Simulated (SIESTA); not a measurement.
The system is Ta2Se.

```xyz
6
Lattice="3.3750 0.0000 0.0000 0.0000 3.3750 0.0000 0.0000 0.0000 9.8320" Properties=species:S:1:pos:R:3 pbc="T T T"
Ta    0.0000    1.6875    9.0690
Ta    1.6875    0.0000    0.7630
Ta    0.0000    1.6875    2.4059
Ta    1.6875    0.0000    7.4261
Se    0.0000    1.6875    6.2286
Se    1.6875    0.0000    3.6034
```

- Program: SIESTA 5.4.2
- Task: single point
- Functional: PBEsol
- Potentials or basis: PseudoDojo 0.4 standard (PBEsol files)
- Basis: DZP (energy shift 0.003 Ry; two zetas on semicore shells)
- Grid cutoff: 800 Ry
- Energy shift: 0.003 Ry
- k mesh: 8 × 8 × 3
- Occupations: fermi-dirac, width 0.05 eV
- Spin: no spin polarisation

On this cell: pressure 0.1 GPa; largest force 0.684 eV/Å; band gap on the k mesh none (metal or under the smearing width).

The same run follows on a disturbed copy (atoms moved at random, drawn with an rms of 0.05 Å):

```
CELL_PARAMETERS angstrom
3.37500 0.00000 0.00000
0.00000 3.37500 0.00000
0.00000 0.00000 9.83200
ATOMIC_POSITIONS crystal
Ta 0.01131 0.50496 0.92141
Ta 0.50422 0.00030 0.07730
Ta 0.99011 0.50114 0.24311
Ta 0.49263 0.00820 0.75870
Se 0.00789 0.48307 0.63635
Se 0.49440 0.98971 0.37074
```

Problem. What changes?

Solution. The energy (extrapolated to zero smearing) moves by +4.8 meV/atom; pressure 0.6 GPa; largest force 0.996 eV/Å; band gap on the k mesh none (metal or under the smearing width).

Forces in eV/Å, atoms in the order of the input:
```
Ta  -0.310 -0.145  0.845
Ta   0.040  0.057 -0.211
Ta   0.121 -0.148 -0.338
Ta   0.450 -0.501  0.354
Se  -0.292  0.556 -0.773
Se  -0.008  0.183  0.122
```

Stress tensor (GPa, compression positive):
```
 0.09 -0.28  0.49
-0.28  0.05 -0.40
 0.49 -0.40  1.60
```

Caveats: short orbitals over semicore shells can move pressures by several GPa; the basis of atomic orbitals isn't converged, which shifts pressures, moduli and gaps.

Two timed runs behind this (PBEsol single point; inputs of 6 atoms) needed 2.8 min of wall time each, on one thread of Arm Neoverse V2. Launch command: `siesta Ta2Se.fdf > Ta2Se.out 2>&1`. The hosts were shared with other jobs.
